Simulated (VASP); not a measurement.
BaO2:

```
CELL_PARAMETERS angstrom
-1.90080 1.90080 3.38930
1.90080 -1.90080 3.38930
1.90080 1.90080 -3.38930
ATOMIC_POSITIONS crystal
Ba 0.00000 0.00000 0.00000
O 0.60930 0.60930 0.00000
O 0.39070 0.39070 0.00000
```

| Quantity | Value |
| --- | --- |
| Program | VASP 6.6.1 |
| Task | relaxation of cell and atoms |
| Functional | vdW-DF2 |
| Potentials or basis | VASP PAW PBE potentials, release 64 (Ba_sv, O) |
| Cutoff | 600 eV |
| k mesh | 10 × 10 × 10 |
| Occupations | fermi-dirac, width 0.05 eV |
| Spin | no spin polarisation |

At the start: pressure 10.9 GPa; volume 16.33 Å³/atom.

Question: Where does the relaxation end?

Answer: Over 10 steps the energy falls by 63.3 meV/atom and the volume is 18.25 Å³/atom (+11.8 %); space group I4/mmm (No. 139, to 0.05 Å).

Step by step:
```tsv
step	energy change (eV)	largest force (eV/Å)	pressure (GPa)	volume (Å³)
1	0.0000	1.2699	10.88	48.98
2	-0.0082	1.8582	-4.52	57.26
3	-0.1574	0.7390	1.84	52.79
4	-0.1880	0.0417	-0.52	55.13
5	-0.1883	0.1164	-0.32	54.90
6	-0.1892	0.0445	0.20	54.61
7	-0.1892	0.0260	0.17	54.64
8	-0.1897	0.0109	0.12	54.65
9	-0.1898	0.0224	0.11	54.66
10	-0.1898	0.0009	0.03	54.75
```

Final structure:
```cif
data_structure
_symmetry_space_group_name_H-M 'P 1'
_symmetry_Int_Tables_number 1
_cell_length_a 4.5086
_cell_length_b 4.5086
_cell_length_c 4.5086
_cell_angle_alpha 128.388
_cell_angle_beta 128.388
_cell_angle_gamma 75.997
_cell_volume 54.75
loop_
_atom_site_label
_atom_site_type_symbol
_atom_site_fract_x
_atom_site_fract_y
_atom_site_fract_z
_atom_site_occupancy
Ba1 Ba 0.00000 0.00000 0.00000 1
O1 O 0.60977 0.60977 0.00000 1
O2 O 0.39023 0.39023 0.00000 1
```

Caveat: the PAW data sets were made with another functional, which shifts forces and pressure a little; the volume moved by +12 % from the deposited cell, more than functionals usually miss.

The vdW-DF2 cell relaxation behind this (3 atoms in its input) took 10 min of wall time on one MPI rank of Intel Xeon 6975P-C (Granite Rapids). The command was `mpirun -np 1 vasp_std > vasp.out`. The host was shared, so the time is rough.
